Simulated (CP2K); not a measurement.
The system is NbRu.

```
Ru Nb
1.0
     3.18400    0.00000    0.00000
     0.00000    3.18400    0.00000
     0.00000    0.00000    3.18400
Ru Nb
1 1
Cartesian
  1.5920 1.5920 1.5920
  0.0000 0.0000 0.0000
```

```yaml
Program: CP2K 2026.2
Task: single point
Functional: PBE
Potentials_or_basis: POTENTIAL_UZH Ru GTH-PBE-q16, Nb GTH-PBE-q13; TZVP-MOLOPT-PBE-GTH basis
Density_cutoff: 6123 eV
k_mesh: 8 × 8 × 8
Occupations: fermi-dirac, width 0.05 eV
Spin: no spin polarisation
```

On this cell: pressure -0.2 GPa; largest force zero by symmetry; band gap on the k mesh none (metal or under the smearing width).

The same run follows on a disturbed copy (atoms moved at random, drawn with an rms of 0.05 Å):

```
CELL_PARAMETERS angstrom
3.18400 0.00000 0.00000
0.00000 3.18400 0.00000
0.00000 0.00000 3.18400
ATOMIC_POSITIONS crystal
Ru 0.50359 0.50824 0.50945
Nb 0.00849 0.99990 0.00095
```

**Question.** What changes?

**Answer.** The energy (extrapolated to zero smearing) moves by +0.8 meV/atom; pressure -0.1 GPa; largest force 0.084 eV/Å; band gap on the k mesh none (metal or under the smearing width).

Forces on the atoms (eV/Å):
```
Ru   0.032 -0.054 -0.055
Nb  -0.032  0.054  0.055
```

Caveats: the basis of atomic orbitals isn't converged, which shifts pressures, moduli and gaps.

Of two timed runs behind this (PBE single point; inputs of 2 atoms), the shorter needed 91 s of wall time and the longer 1.8 min, on one thread of Intel Xeon 6975P-C (Granite Rapids). Launch command: `OMP_NUM_THREADS=1 cp2k.psmp -i nbru_scf.inp -o nbru_scf.out`. The hosts were shared with other jobs, which can slow a run.
